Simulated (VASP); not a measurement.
## NdTe under changes of volume

One of the cells (31.308 Å³/atom); the others are scaled copies at fixed shape and fractional positions:

```
CELL_PARAMETERS angstrom
0.00000 3.15174 3.15174
3.15174 0.00000 3.15174
3.15174 3.15174 0.00000
ATOMIC_POSITIONS crystal
Nd 0.00000 0.00000 0.00000
Te 0.50000 0.50000 0.50000
```

| Property | Result |
| --- | --- |
| Program | VASP 6.6.1 |
| Functional | PBE |
| Potentials or basis | VASP PAW PBE potentials, release 64 (Nd, Te) |
| Cutoff | 520 eV |
| k mesh | 7 × 7 × 7 |
| Occupations | fermi-dirac, width 0.05 eV |
| Spin | collinear spin, ferromagnetic start |
| Starting moments | [3.0, 0.0] μB |

| volume (Å³/atom) | energy over the lowest point (meV/atom) | pressure (GPa) | moment (μB per cell) |
| --- | --- | --- | --- |
| 28.852 | ? | ? | ? |
| 29.466 | 78.12 | 7.4 | 3.68 |
| 30.080 | 52.79 | 5.9 | 3.69 |
| 31.308 | 17.67 | 3.4 | 3.71 |
| 31.921 | 6.86 | 2.3 | 3.71 |
| 32.535 | 0.00 | 1.4 | 3.72 |

What does the run at 28.852 Å³/atom give?

Energy over the lowest point 109.33 meV/atom; pressure 9.0 GPa; moment 3.67 μB per cell.

Worked out: A Birch-Murnaghan fit of order 3 (a polynomial in V^(-2/3)) to the other rows has its minimum at 33.47 Å³/atom, just outside them, with B0 = V·E''(V) = 43 GPa and B' = 4.5. It gives 109.37 meV/atom at 28.852 Å³/atom, against the run's 109.33, and -dE/dV = 9.0 GPa, against 9.0. A straight line through the other rows of the moment, of slope 0.0127 μB per Å³/atom, extrapolates to 3.67 μB, against the run's 3.67.

Energies are extrapolated to zero smearing.

Caveats: the magnetic or orbital state may not be the lowest; without U or exact exchange the f levels are misplaced, which can close gaps and shift moments and volumes.

Timing: 6 timed runs behind this (PBE equation of state; inputs of 2 atoms) took 74 s to 2.2 min of wall time each (median 1.8 min), on one MPI rank of Intel Xeon Platinum 8488C (Sapphire Rapids). Launch command: `mpirun -np 1 vasp_std > vasp.out`. The hosts were shared with other jobs.
